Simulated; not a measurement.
NaCuO2 (C2/m) from a database structure, relaxed with r2SCAN, was run in a plane-wave code under altered settings. All numbers are computed, without spin polarisation but where a row says otherwise.

```
CELL_PARAMETERS angstrom
3.19487 -1.36460 -0.00702
3.19487 1.36460 -0.00702
-3.09758 0.00000 5.22766
ATOMIC_POSITIONS crystal
Na 0.00000 0.00000 0.50000
Cu 0.00000 0.00000 0.00000
O 0.56811 0.56811 0.22707
O 0.43189 0.43189 0.77293
```

The base run's other keys:
```yaml
kpoints:
  mp_grid: { grid: [4, 4, 2] }
hamiltonian:
  xc: hse06
scf:
  occupations: { method: fixed }
  n_extra_bands: 5
```

It takes 22 iterations with 889 plane waves at 420 eV and 14 k points, and leaves a mean stress of -0.35 GPa. The gap over this mesh is 2.652 eV. It ran on 4 threads of Arm Neoverse V2, on a shared host.

Outcomes, with energy and stress as changes against the base:

| setting | outcome | ΔF (meV/atom) | Δ mean stress (GPa) | gap on the mesh (eV) | iterations | wall time |
| --- | --- | --- | --- | --- | --- | --- |
| scf.exx.ecutfock_ratio: 4 | converged | 0.0 | 0.0 | 2.652 | 22 | 6.8 s |
| PBE hybrid, exx coeff 0.15, omega 0.5 1/Å | converged | – | +3.1 | 1.417 | 16 | 5.7 s |
| PBE hybrid, exx coeff 0.75, omega 0.5 1/Å | converged | – | -9.2 | 4.408 | 33 | 8.8 s |
| scf.n_extra_bands: 0 | converged | 0.0 | 0.0 | 2.652 | 22 | 6.3 s |

A dash marks a value that wasn't obtained or can't be compared. Stress is positive in compression. The base took 6.7 s. The base's mesh is coarse for a hybrid, so its own values aren't converged.

- PBE hybrid, exx coeff 0.15, omega 0.5 1/Å. That is 15 % exact exchange, screened with ω = 0.5 1/Å, against HSE06's 25 % screened at 0.208 1/Å. The mean stress moves by +3.1 GPa and the gap on the mesh by -1.235 eV (to 1.417). Totals of different functionals aren't comparable.
- PBE hybrid, exx coeff 0.75, omega 0.5 1/Å. That is 75 % exact exchange, screened with ω = 0.5 1/Å, against HSE06's 25 % screened at 0.208 1/Å. The mean stress moves by -9.2 GPa and the gap on the mesh by +1.756 eV (to 4.408). Totals of different functionals aren't comparable.

Within 1 meV an atom, 0.1 GPa and 0.005 eV of the base stay: scf.exx.ecutfock_ratio: 4; scf.n_extra_bands: 0.

The program warns that its thresholds are loose for a hybrid's stress.

The meshes of the hybrids are coarse, so their gaps aren't converged to the digits shown.
